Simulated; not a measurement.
**MgZnO2: where the heat goes in a short trajectory**

The calculation used an electronic-structure code, DFT PBEsol, scalar-relativistic, plane waves, PAW. Cutoff 420 eV, shifted (0.5, 0.5, 0.5 steps) 2×2×2 k-points, Fermi–Dirac smearing of 0.16 eV. The mesh is coarse. No spin polarisation.

16 atoms start on the lattice sites below (V = 209.0 Å³, 1.06 times the source cell's; static pressure -10.65 GPa, largest force component 0.22 eV/Å) with velocities drawn for 1800 K; Langevin thermostat aiming at the same temperature, at which the real crystal may have melted, fixed cell, 58 steps of 2 fs.

```
CELL_PARAMETERS angstrom
-1.68527 -2.91897 5.31127
-1.68527 -2.91897 -5.31127
6.74107 0.00000 0.00000
ATOMIC_POSITIONS crystal
Mg 0.41504 0.91830 0.83333
Mg 0.41504 0.91830 0.33333
Mg 0.91504 0.41830 0.83333
Mg 0.91504 0.41830 0.33333
Zn 0.33493 0.33174 0.16667
Zn 0.33493 0.33174 0.66667
Zn 0.83493 0.83174 0.16667
Zn 0.83493 0.83174 0.66667
O 0.60803 0.72530 0.83333
O 0.60803 0.72530 0.33333
O 0.10803 0.22530 0.83333
O 0.10803 0.22530 0.33333
O 0.52801 0.13866 0.16667
O 0.52801 0.13866 0.66667
O 0.02801 0.63866 0.16667
O 0.02801 0.63866 0.66667
```

```csv
t (fs),T (K),kinetic energy (meV/atom),potential energy over the first frame (meV/atom),P with the kinetic part (GPa)
0.0,1688,218.1,0.0,-8.87
8.0,1307,168.9,50.7,-7.78
16.0,477,61.7,122.8,-6.41
24.0,832,107.5,110.3,-6.39
32.0,1524,197.0,77.3,-6.97
40.0,1265,163.5,117.5,-7.17
48.0,1102,142.5,143.7,-6.87
56.0,1015,131.1,139.9,-6.27
64.0,964,124.6,143.1,-5.46
72.0,1118,144.5,127.3,-5.86
80.0,1408,182.0,121.3,-6.03
88.0,1441,186.3,144.1,-5.48
96.0,1124,145.3,203.4,-3.10
104.0,1298,167.8,190.7,-2.82
112.0,1592,205.7,156.0,-4.12
```

T counts 3N degrees of freedom. Means over every step of the second half, not only the rows shown: T = 1276 K, kinetic energy 164.9 meV/atom, potential energy 154.4 meV/atom, P = -4.75 GPa.

Task: Does the potential energy follow equipartition for harmonic vibrations?

Result: In a harmonic crystal each vibration holds as much potential as kinetic energy on average; T is counted on all 3N degrees of freedom here, and the thermostat also drives the centre of mass, which has no potential energy, so the share is (N − 1)/N of the kinetic energy, 154.6 meV/atom. The run has 154.4, a ratio of 1.00. That is near one, as for a crystal vibrating about its sites. So short a run gives a rough mean. T is still well under the temperature that the thermostat aims for.

Task: Split the rise of pressure into the kinetic part and the rest. Can a thermal Grüneisen parameter be estimated?

Result: The program counts the kinetic part as N k_B T/V = 1.35 GPa. The pressure lies 5.90 GPa over the static one in all, so the forces add 4.55 GPa. For a harmonic mode with ω ∝ V^(−γ) and an amplitude that scales with the cell, the forces add (2γ − 2/3)U/V, which needs no equipartition; when U equals the kinetic energy K, this and the kinetic part 2K/(3V) sum to the Mie–Grüneisen γE_th/V. With U = N × 154.4 meV, γ = 1/3 + V ΔP_forces/(2U) = 1.54, for harmonic vibrations a mean over the modes weighted by their potential energy, for uniform scaling of the cell (in a layered or otherwise anisotropic crystal this differs from γ under hydrostatic pressure). Most solids fall between 1 and 3, and tetrahedral, framework and layered ones often lower; anharmonic motion and pressure swings in a cell of 16 atoms make this value uncertain by tenths or more. The mean pressure differs by 2.1 GPa between the two halves of this window, worth 0.6 in γ, so slow motion isn't averaged out and the value is a rough guess.

Cost: 1 run of about 13 core-minutes (earlier runs that led there not counted), on Arm Neoverse N1 (shared hosts).